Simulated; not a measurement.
## Pressure against volume in MgSe

It was relaxed at this level from a Materials Project cell.

These are results of DFT PBE, scalar-relativistic, plane waves, PAW, not measurements. Plane waves to 420 eV, a 6×6×4 mesh through Γ for the 4-atom cell and 0.02 eV Gaussian smearing; no spin polarisation.

```yaml
crystal:
  lattice:
    - [4.25565, 0.00000, 0.00000]
    - [-2.12783, 3.68550, 0.00000]
    - [0.00000, 0.00000, 6.86488]
  atoms:
    - { symbol: Mg, position: [0.66667, 0.33333, 0.49810] }
    - { symbol: Mg, position: [0.33333, 0.66667, 0.99810] }
    - { symbol: Se, position: [0.66667, 0.33333, 0.87690] }
    - { symbol: Se, position: [0.33333, 0.66667, 0.37690] }
```

The cell was set to several volumes, with shape and atoms relaxed at each where symmetry leaves them free. Pressure is positive in compression, and energies count from the lowest row.

| row | V (Å³/atom) | P (GPa) | ΔE (meV/atom) | gap on mesh (eV) |
| --- | --- | --- | --- | --- |
| 1 | 23.687 | 7.49 | 68.1 | 3.10 |
| 2 | 24.495 | ? | ? | ? |
| 3 | 25.302 | 3.19 | 15.4 | 2.83 |
| 4 | 26.110 | 1.49 | 3.7 | 2.69 |
| 5 | 26.918 | 0.03 | 0.0 | 2.56 |
| 6 | 27.725 | -1.22 | 3.1 | 2.44 |
| 7 | 28.533 | -2.30 | 12.0 | 2.32 |
| 8 | 29.609 | -3.50 | 31.7 | 2.17 |

Problem. Find B = −V·ΔP/ΔV from rows 4 and 6 and from rows 1 and 3, and from the two its slope B′ and its value B0 at zero pressure.

Solution. Rows 4 and 6 give −(26.110 + 27.725)/2 × (-1.22 − (1.49))/(27.725 − 26.110) = 45.2 GPa at a mean pressure of 0.14 GPa. Rows 1 and 3 give −(23.687 + 25.302)/2 × (3.19 − (7.49))/(25.302 − 23.687) = 65.2 GPa at a mean pressure of 5.34 GPa. So B′ = (65.2 − 45.2)/(5.34 − (0.14)) = 3.85 and B0 = 45.2 − 3.85 × (0.14) = 44.7 GPa. A third-order Birch–Murnaghan fit to all the energies gives B0 = 44.9 GPa and B′ = 4.0.

Problem. Estimate the pressure and energy of row 2.

Solution. From row 5, V0 = 26.918 × (1 + (0.03)/44.7) = 26.936 Å³/atom. Murnaghan's form P = (B0/B′)·[(V0/V)^B′ − 1] gives (44.7/3.85) × [(26.936/24.495)^3.85 − 1] = 5.13 GPa; the computed pressure is 5.17 GPa, so the estimate is off by -0.04 GPa. The work of compression from row 3, with the mean of the two pressures, gives ΔE = 15.4 + (5.13 + 3.19)/2 × (25.302 − 24.495)/160.2 × 1000 = 36.4 meV/atom (1 eV/Å³ = 160.2 GPa); the computed value is 36.3 meV/atom.

Problem. Fit the gap against pressure through the other rows and estimate it at the computed pressure of row 2.

Solution. Over the 7 rows the mean pressure is 0.7400 GPa and the mean gap is 2.587 eV. The sums of products of deviations are S_xx = 83.69 and S_xy = 7.022, so the slope is 7.022/83.69 = 0.0839 (r = 0.99, rms misfit 0.04 eV). At 5.17 GPa the line gives 2.587 + (0.0839) × (5.17 − 0.7400) = 2.96 eV. The computed value is 2.94 eV, so the line is off by +0.02 eV, no more than the largest miss among the fitted rows (0.06 eV).

Kohn–Sham gaps at this level usually fall short of measured ones. All volumes keep the k mesh of the relaxed cell. Symmetry constrained the relaxation, so the result can be a saddle point.

Wall times with 4 atoms in the input, where recorded: PBE fixed-volume relaxation (7 runs), 6.2 to 13 s each; PBE cell relaxation, 11 s. They ran on one thread of AMD EPYC 9B14 (Zen 4). Launch command: `dft run input.yaml --threads 1 --pin off --max-ram 2560MiB --backend cpu --events-out ev --progress --plain --runs-dir out`. The times give a sense of scale, and aren't a controlled comparison. The hosts were shared, so the times are rough. The program was a development build.
